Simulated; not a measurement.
Crystal: TiRh.

```
CELL_PARAMETERS angstrom
3.11520 0.00000 0.00000
0.00000 3.11520 0.00000
0.00000 0.00000 3.11520
ATOMIC_POSITIONS crystal
Rh 0.00000 0.00000 0.00000
Ti 0.50000 0.50000 0.50000
```

The cell comes from a database or a generator and needn't be the stable form of this composition.

| Item | Value |
| --- | --- |
| Program | unnamed code |
| Task | relaxation of cell and atoms |
| Functional | PBEsol |
| Dispersion | D4 |
| Potentials or basis | built-in PAW |
| Cutoff | 420 eV (not typed: the program's choice for these potentials) |
| k mesh | 9 × 9 × 9 |
| Occupations | fermi-dirac, width 0.05 eV |
| Spin | no spin polarisation |

At the start: volume 15.12 Å³/atom.

How do energy, volume and symmetry change on relaxing?

It ends after 6 steps and the volume is 14.29 Å³/atom (-5.5 %); space group Pm-3m (No. 221, to 0.05 Å).

Step by step:
```
step  energy change (eV)  largest force (eV/Å)  volume (Å³)
   1              0.0000                0.0000        30.23
   2             -0.0020                0.0000        27.08
   3             -0.0584                0.0000        28.71
   4             -0.0590                0.0000        28.58
   5             -0.0590                0.0000        28.57
   6             -0.0584                0.0000        28.57
```

Final structure:
```
CELL_PARAMETERS angstrom
3.05707 0.00000 0.00000
0.00000 3.05707 0.00000
0.00000 0.00000 3.05707
ATOMIC_POSITIONS crystal
Rh 0.00000 0.00000 0.00000
Ti 0.50000 0.50000 0.50000
```

Caveat: the plane-wave basis is chosen anew once the cell has moved, so the energies of steps on either side of that aren't comparable; pairwise dispersion overbinds metals, which lowers pressure and volume; the PAW data sets come from PBE, with cores solved anew for the run's functional, which leaves a small shift of forces and pressure.

The PBEsol+D4 cell relaxation behind this (2 atoms in its input) needed 6.4 s of wall time on 2 threads of Arm Neoverse V1, with a peak memory of 0.32 GiB. Launch command: `dft run input.yaml --threads 2 --pin off --max-ram 5632MiB --backend cpu --events-out ev --progress --plain --runs-dir out`. The host was shared with other jobs. The program was a development build.
